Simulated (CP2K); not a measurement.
# PtS (P4_2/mmc) in CP2K: band structure with PBEsol

Aim: the band structure of PtS with PBEsol.

All numbers are computed with CP2K 2026.2; they aren't measurements. Logs are shortened: lines on timing, memory, paths and dates and some standing lists are left out, and cuts for length are marked.

**1. Starting point**

Symmetry: P4_2/mmc, No. 131, tetragonal system. Conventional cell: a = 3.494 Å, b = 3.494 Å, c = 6.116 Å, α = 90.00°, β = 90.00°, γ = 90.00°. Pt (site symmetry mmm) is surrounded by 4 S at 2.32 Å. Around S (site symmetry -4m2) lie 4 Pt at 2.32 Å.

The cell comes from a database or a generator and needn't be the stable form of this composition.

**2. Band structure, PBEsol**

pts_bands.inp

```
&GLOBAL
  PROJECT pts_bands
  RUN_TYPE ENERGY_FORCE
  PRINT_LEVEL LOW
&END GLOBAL
&FORCE_EVAL
  METHOD QS
  STRESS_TENSOR ANALYTICAL
  &DFT
    BASIS_SET_FILE_NAME BASIS_MOLOPT_UZH
    POTENTIAL_FILE_NAME POTENTIAL_UZH
    &MGRID
      CUTOFF 450
      REL_CUTOFF 60
      NGRIDS 4
    &END MGRID
    &QS
      METHOD GPW
      EPS_DEFAULT 1.0E-9
    &END QS
    &KPOINTS
      SCHEME MONKHORST-PACK 8 8 5
      GAMMA_CENTERED T
      SYMMETRY T
      SYMMETRY_BACKEND SPGLIB
    &END KPOINTS
    &SCF
      SCF_GUESS ATOMIC
      EPS_SCF 1.0E-6
      MAX_SCF 100
      ADDED_MOS 20
      CHOLESKY OFF
      EPS_EIGVAL 1.0E-7
      &DIAGONALIZATION ON
        ALGORITHM STANDARD
      &END DIAGONALIZATION
      &MIXING ON
        METHOD BROYDEN_MIXING
        ALPHA 0.4
        BETA 1.5
        NBUFFER 8
      &END MIXING
      &SMEAR ON
        METHOD FERMI_DIRAC
        ELECTRONIC_TEMPERATURE 300.56
      &END SMEAR
    &END SCF
    &XC
      &XC_FUNCTIONAL
        &GGA_X_PBE_SOL
        &END GGA_X_PBE_SOL
        &GGA_C_PBE_SOL
        &END GGA_C_PBE_SOL
      &END XC_FUNCTIONAL
    &END XC
    &PRINT
      &KPOINTS ON
      &END KPOINTS
      &MULLIKEN ON
      &END MULLIKEN
      &MO ON
        ENERGIES T
        OCCUPATION_NUMBERS T
        &EACH
          QS_SCF 0
        &END EACH
        ADD_LAST NUMERIC
      &END MO
      &BAND_STRUCTURE
        FILE_NAME bands.bs
        ADDED_MOS 6
        &KPOINT_SET
          UNITS B_VECTOR
          NPOINTS 10
          SPECIAL_POINT GAMMA 0.00000000 0.00000000 0.00000000
          SPECIAL_POINT X 0.00000000 0.50000000 0.00000000
          SPECIAL_POINT M 0.50000000 0.50000000 0.00000000
          SPECIAL_POINT GAMMA 0.00000000 0.00000000 0.00000000
          SPECIAL_POINT Z 0.00000000 0.00000000 0.50000000
          SPECIAL_POINT R 0.00000000 0.50000000 0.50000000
          SPECIAL_POINT A 0.50000000 0.50000000 0.50000000
          SPECIAL_POINT Z 0.00000000 0.00000000 0.50000000
        &END KPOINT_SET
        &KPOINT_SET
          UNITS B_VECTOR
          NPOINTS 10
          SPECIAL_POINT X 0.00000000 0.50000000 0.00000000
          SPECIAL_POINT R 0.00000000 0.50000000 0.50000000
        &END KPOINT_SET
        &KPOINT_SET
          UNITS B_VECTOR
          NPOINTS 10
          SPECIAL_POINT M 0.50000000 0.50000000 0.00000000
          SPECIAL_POINT A 0.50000000 0.50000000 0.50000000
        &END KPOINT_SET
      &END BAND_STRUCTURE
    &END PRINT
  &END DFT
  &SUBSYS
    &CELL
      A 3.4944617300 0.0000000000 0.0000000000
      B 0.0000000000 3.4944617300 0.0000000000
      C 0.0000000000 0.0000000000 6.1162938900
      PERIODIC XYZ
    &END CELL
    &COORD
      Pt  0.0000000000 1.7472308650 0.0000000000
      Pt  1.7472308650 0.0000000000 3.0581469450
      S   0.0000000000 0.0000000000 1.5290734725
      S   0.0000000000 0.0000000000 4.5872204175
    &END COORD
    &KIND Pt
      BASIS_SET DZVP-MOLOPT-PBE-GTH-q18
      POTENTIAL GTH-PBE-q18
    &END KIND
    &KIND S
      BASIS_SET DZVP-MOLOPT-PBE-GTH-q6
      POTENTIAL GTH-PBE-q6
    &END KIND
    &PRINT
      &ATOMIC_COORDINATES ON
      &END ATOMIC_COORDINATES
      &CELL ON
      &END CELL
    &END PRINT
  &END SUBSYS
  &PRINT
    &FORCES ON
    &END FORCES
    &STRESS_TENSOR ON
    &END STRESS_TENSOR
  &END PRINT
&END FORCE_EVAL
```

Potentials or basis: POTENTIAL_UZH Pt GTH-PBE-q18, S GTH-PBE-q6; DZVP-MOLOPT-PBE-GTH basis.

Command:

```
OMP_NUM_THREADS=1 mpirun -n 4 cp2k.psmp -i pts_bands.inp -o pts_bands.out
```

pts_bands.out:

```text

 CP2K| version string:                                       CP2K version 2026.2
 CP2K| Input file name                                             pts_bands.inp

 GLOBAL| Force Environment number                                              1
 GLOBAL| Basis set file name                                    BASIS_MOLOPT_UZH
 GLOBAL| Potential file name                                       POTENTIAL_UZH
 GLOBAL| MM Potential file name                                     MM_POTENTIAL
 GLOBAL| Coordinate file name                                      __STD_INPUT__
 GLOBAL| Method name                                                        CP2K
 GLOBAL| Project name                                                  pts_bands
 GLOBAL| Run type                                                   ENERGY_FORCE
 GLOBAL| FFT library                                                       FFTW3
 GLOBAL| Diagonalization library                                       ScaLAPACK
 GLOBAL| Cholesky decomposition library                                ScaLAPACK
 GLOBAL| DGEMM library                                                      BLAS
 GLOBAL| Direct generalized diagonalization requested                          F
 GLOBAL| Matrix multiplication library                                 ScaLAPACK
 GLOBAL| Global print level                                                  LOW
 GLOBAL| Total number of message passing processes                             4
 GLOBAL| Number of threads for this process                                    1
 GLOBAL| CPU model name                                                  UNKNOWN

 CELL| Volume [angstrom^3]:                                            74.687672
 CELL| Vector a [angstrom]:       3.494     0.000     0.000   |a| =     3.494462
 CELL| Vector b [angstrom]:       0.000     3.494     0.000   |b| =     3.494462
 CELL| Vector c [angstrom]:       0.000     0.000     6.116   |c| =     6.116294
 CELL| Angle (b,c), alpha [degree]:                                    90.000000
 CELL| Angle (a,c), beta  [degree]:                                    90.000000
 CELL| Angle (a,b), gamma [degree]:                                    90.000000
 CELL| Numerically orthorhombic:                                             YES
 CELL| Periodicity                                                           XYZ

 CELL_REF| Volume [angstrom^3]:                                        74.687672
 CELL_REF| Vector a [angstrom     3.494     0.000     0.000   |a| =     3.494462
 CELL_REF| Vector b [angstrom     0.000     3.494     0.000   |b| =     3.494462
 CELL_REF| Vector c [angstrom     0.000     0.000     6.116   |c| =     6.116294
 CELL_REF| Angle (b,c), alpha [degree]:                                90.000000
 CELL_REF| Angle (a,c), beta  [degree]:                                90.000000
 CELL_REF| Angle (a,b), gamma [degree]:                                90.000000
 CELL_REF| Numerically orthorhombic:                                         YES
 CELL_REF| Periodicity                                                       XYZ

[... 9 lines left out ...]

  Total number of            - Atomic kinds:                                   2
                             - Atoms:                                          4
                             - Shell sets:                                     4
                             - Shells:                                        26
                             - Primitive Cartesian functions:                 20
                             - Cartesian basis functions:                     90
                             - Spherical basis functions:                     78

  Maximum angular momentum of- Orbital basis functions:                        3
                             - Local part of the GTH pseudopotential:          2
                             - Non-local part of the GTH pseudopotential:      5

 MODULE QUICKSTEP: ATOMIC COORDINATES IN ANGSTROM

   Atom Kind Element         X             Y             Z       Z(eff)     Mass
      1    1 Pt   78      0.000000      1.747231      0.000000  18.0000 195.0840
      2    1 Pt   78      1.747231      0.000000      3.058147  18.0000 195.0840
      3    2 S    16      0.000000      0.000000      1.529073   6.0000  32.0650
      4    2 S    16      0.000000      0.000000      4.587220   6.0000  32.0650

 SCF PARAMETERS         Density guess:                                    ATOMIC
                        --------------------------------------------------------
                        max_scf:                                             100
[... 7 lines left out ...]
                        --------------------------------------------------------
                        level_shift [a.u.]:                             0.000000
                        added MOs                                        20    0
[... 70 lines left out ...]
 Number of occupied orbitals:                                                 24
 Number of molecular orbitals:                                                44

 Number of orbital functions:                                                 78
 Number of independent orbital functions:                                     78

 SCF WAVEFUNCTION OPTIMIZATION

  Step     Update method      Time    Convergence         Total energy    Change
  ------------------------------------------------------------------------------
     1 NoMix/Diag. 0.40E+00    1.0     0.92933386      -261.3853385460 -2.61E+02
     2 Broy./Diag. 0.40E+00    0.8     0.10463654      -263.5403156597 -2.15E+00
     3 Broy./Diag. 0.40E+00    0.8     0.08545511      -261.7798514953  1.76E+00
     4 Broy./Diag. 0.40E+00    0.8     0.02180753      -260.6866387938  1.09E+00
     5 Broy./Diag. 0.40E+00    0.8     0.00757484      -260.6349844400  5.17E-02
     6 Broy./Diag. 0.40E+00    0.8     0.00762815      -260.6174830904  1.75E-02
     7 Broy./Diag. 0.40E+00    0.8     0.00082567      -260.5947403690  2.27E-02
     8 Broy./Diag. 0.40E+00    0.8     0.00059903      -260.6021603359 -7.42E-03
     9 Broy./Diag. 0.40E+00    0.8     0.00003079      -260.6057842372 -3.62E-03
    10 Broy./Diag. 0.40E+00    0.8     0.00004531      -260.6060532717 -2.69E-04
    11 Broy./Diag. 0.40E+00    0.8     0.00002673      -260.6053902591  6.63E-04
    12 Broy./Diag. 0.40E+00    0.8     0.00001015      -260.6052168216  1.73E-04
    13 Broy./Diag. 0.40E+00    0.8     0.00000594      -260.6052254740 -8.65E-06
    14 Broy./Diag. 0.40E+00    0.8     0.00000157      -260.6052484780 -2.30E-05
    15 Broy./Diag. 0.40E+00    0.8     0.00000116      -260.6052595317 -1.11E-05
    16 Broy./Diag. 0.40E+00    0.8     0.00000007      -260.6052640914 -4.56E-06

  *** SCF run converged in    16 steps ***

  Electronic density on regular grids:        -47.9999999986        0.0000000014
  Core density on regular grids:               47.9999999661       -0.0000000339
  Total charge density on r-space grids:       -0.0000000324
  Total charge density g-space grids:          -0.0000000324

  Overlap energy of the core charge distribution:               0.00000000366289
  Self energy of the core charge distribution:               -413.76652945508363
  Core Hamiltonian energy:                                     91.98928277851493
  Hartree energy:                                              88.88207159184529
  Exchange-correlation energy:                                -27.71008707438999
  Electronic entropic energy:                                  -0.00000193589891
  Fermi energy:                                                 0.32517726216922

  Total energy:                                              -260.60526409136537
  Total energy (extrapolated to T->0):                       -260.60526312341591

 MO| EIGENVALUES AND OCCUPATION NUMBERS FOR K POINT 1
 MO|
 MO|  Index      Eigenvalue [a.u.]        Eigenvalue [eV]             Occupation
 MO|      1              -3.277232             -89.178011               2.000000
 MO|      2              -3.277231             -89.177988               2.000000
 MO|      3              -1.629182             -44.332297               2.000000
 MO|      4              -1.629133             -44.330969               2.000000
 MO|      5              -1.624004             -44.191399               2.000000
 MO|      6              -1.623988             -44.190955               2.000000
[... 686 lines left out ...]
 MO|     43               1.048636              28.534835               0.000000
 MO|     44               1.073721              29.217425               0.000000
 MO| Sum:                                                              47.999755
 MO| E(Fermi):            0.325177 a.u.          8.848523 eV

 [... the levels of further k-points ...]

 !-----------------------------------------------------------------------------!
                     Mulliken Population Analysis

 #  Atom  Element  Kind  Atomic population                           Net charge
       1     Pt       1         18.252757                             -0.252757
       2     Pt       1         18.252757                             -0.252757
       3     S        2          5.747243                              0.252757
       4     S        2          5.747243                              0.252757
 # Total charge                             48.000000                 -0.000000

 !-----------------------------------------------------------------------------!

 KPOINTS| Band Structure Calculation
 KPOINTS| Number of k-point sets                                               3
 KPOINTS| Number of added MOs/bands                                            6
 KPOINTS| Number of k-points in set    1                                      71
 KPOINTS| In units of b-vector [2pi/Bohr]
 KPOINTS| Special point     1       GAMMA     0.000000     0.000000     0.000000
 KPOINTS| Special point     2           X     0.000000     0.500000     0.000000
 KPOINTS| Special point     3           M     0.500000     0.500000     0.000000
 KPOINTS| Special point     4       GAMMA     0.000000     0.000000     0.000000
 KPOINTS| Special point     5           Z     0.000000     0.000000     0.500000
 KPOINTS| Special point     6           R     0.000000     0.500000     0.500000
 KPOINTS| Special point     7           A     0.500000     0.500000     0.500000
 KPOINTS| Special point     8           Z     0.000000     0.000000     0.500000
 KPOINTS| Number of k-points in set    2                                      11
 KPOINTS| In units of b-vector [2pi/Bohr]
 KPOINTS| Special point     1           X     0.000000     0.500000     0.000000
 KPOINTS| Special point     2           R     0.000000     0.500000     0.500000
 KPOINTS| Number of k-points in set    3                                      11
 KPOINTS| In units of b-vector [2pi/Bohr]
 KPOINTS| Special point     1           M     0.500000     0.500000     0.000000
 KPOINTS| Special point     2           A     0.500000     0.500000     0.500000

 ENERGY| Total FORCE_EVAL ( QS ) energy [hartree]           -260.605263900382397

 FORCES| Atomic forces [hartree/bohr]
 FORCES|   Atom     x               y               z               |f|
 FORCES|      1  3.90724960E-08 -1.06396631E-11  3.67460644E-08   5.36370516E-08
 FORCES|      2  1.07947515E-11  3.90708741E-08  2.52382424E-07   2.55388765E-07
 FORCES|      3 -1.61704590E-10  6.94481036E-11  7.23127138E-09   7.23341255E-09
 FORCES|      4 -1.58179687E-10  5.79115293E-11  1.06202193E-08   1.06215551E-08
 FORCES| Sum     3.87634064E-08  3.91875940E-08  3.06979979E-07
 FORCES| Total atomic force                                       3.11889366E-07

 STRESS| Analytical stress tensor [bar]
 STRESS|                        x                   y                   z
 STRESS|      x       -1.22075076338E+04   3.42630334051E-05   9.60469755805E-03
 STRESS|      y        3.42630334051E-05  -1.22075051130E+04   6.34161313249E-02
 STRESS|      z        9.60469755805E-03   6.34161313249E-02  -7.47871779339E+03
 STRESS| 1/3 Trace                                            -1.06312435134E+04
 STRESS| Determinant                                          -1.11450254609E+12

 STRESS| Eigenvectors and eigenvalues of the analytical stress tensor [bar]
 STRESS|                        1                   2                   3
 STRESS| Eigenvalues  -1.22075076342E+04  -1.22075051134E+04  -7.47871779252E+03
 STRESS|      x           0.999907668595      0.013588755650      0.000002031111
 STRESS|      y          -0.013588755676      0.999907668507      0.000013410654
 STRESS|      z          -0.000001848690     -0.000013437016      0.999999999908
```

Run time: 16 s. Hardware: 4 MPI ranks of Arm Neoverse V1, shared host.

What came out:

- Free energy: -7091.4299 eV
- Pressure: -1.1 GPa
- Band gap on the k mesh: 0.22 eV, direct
- Band gap along the path: 0.22 eV, direct
- Mulliken charges: Pt -0.25; S +0.25 e

Levels at the corners of the path, in eV from the valence-band top:
```csv
point,band 22,band 23,band 24,band 25,band 26,band 27
Γ,-2.02,-1.87,-1.79,3.25,3.25,3.37
X,-1.05,-0.53,-0.44,1.25,2.42,2.56
M,-1.92,0.00,0.00,0.22,1.46,4.00
Γ,-2.02,-1.87,-1.79,3.25,3.25,3.37
Z,-2.04,-0.47,-0.47,1.26,1.26,5.53
R,-1.91,-1.88,-0.52,1.88,3.30,3.90
A,-1.27,-0.20,-0.20,1.43,1.43,3.47
Z,-2.04,-0.47,-0.47,1.26,1.26,5.53
X,-1.05,-0.53,-0.44,1.25,2.42,2.56
R,-1.91,-1.88,-0.52,1.88,3.30,3.90
M,-1.92,0.00,0.00,0.22,1.46,4.00
A,-1.27,-0.20,-0.20,1.43,1.43,3.47
```

Caveat: Mulliken charges move with the basis; the potentials were made for another functional, which shifts forces and pressure; spin-orbit coupling is left out, which moves the levels of the heavy elements; the basis of atomic orbitals isn't converged, which shifts pressures, moduli and gaps.
